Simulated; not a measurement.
## CuCl2: the effect of functional

Crystal: CuCl2.

```
CELL_PARAMETERS angstrom
4.45955 0.00000 0.00000
0.00000 4.45955 0.00000
0.00000 0.00000 4.25936
ATOMIC_POSITIONS crystal
Cu 0.00000 0.00000 0.00000
Cl 0.00000 0.50000 0.00000
Cl 0.50000 0.00000 0.00000
```

Measurements of this composition are mostly on another form, of space group No. 12.

The cell isn't the ideal one: volume scaled by 0.96.

Alike in all runs:

- Program: an electronic-structure code
- Task: single point
- Potentials or basis: built-in PAW
- k mesh: 6 × 6 × 6
- Occupations: fermi-dirac, width 0.05 eV
- Spin: no spin polarisation

Task: One run gave: pressure 0.8 GPa. Which functional did it use?
A. PBEsol
B. LDA
C. r2SCAN

Result: C.

| functional | cutoff | pressure (GPa) |
| --- | --- | --- |
| LDA | 420 eV (not typed: the program's choice for these potentials) | -2.0 |
| PBEsol | 420 eV (not typed: the program's choice for these potentials) | -0.2 |
| r2SCAN | 500 eV (not typed: the program's choice for these potentials) | 0.8 |

Caveats: an odd number of electrons without spin polarisation forces a metal; a magnetic or distorted state may lie lower; the run has no spin polarisation; the PAW data sets come from PBE, with cores solved anew for the run's functional, which leaves a small shift of forces and pressure; this functional lacks dispersion, which binds the layers, so the pressure and a relaxed spacing across them are unreliable (some runs).

Wall-clock times with 3 atoms in the input: LDA single point, 3.5 s; PBEsol single point, 4.7 s; r2SCAN single point, 12 s. They ran on one thread of Intel Xeon at 2.3 GHz. Launch command: `dft run input.yaml --threads 1 --pin off --max-ram 3584MiB --backend cpu --events-out ev --progress --plain --runs-dir out`. The times give a sense of scale, and aren't a controlled comparison. The hosts were shared, and the program was a development build.
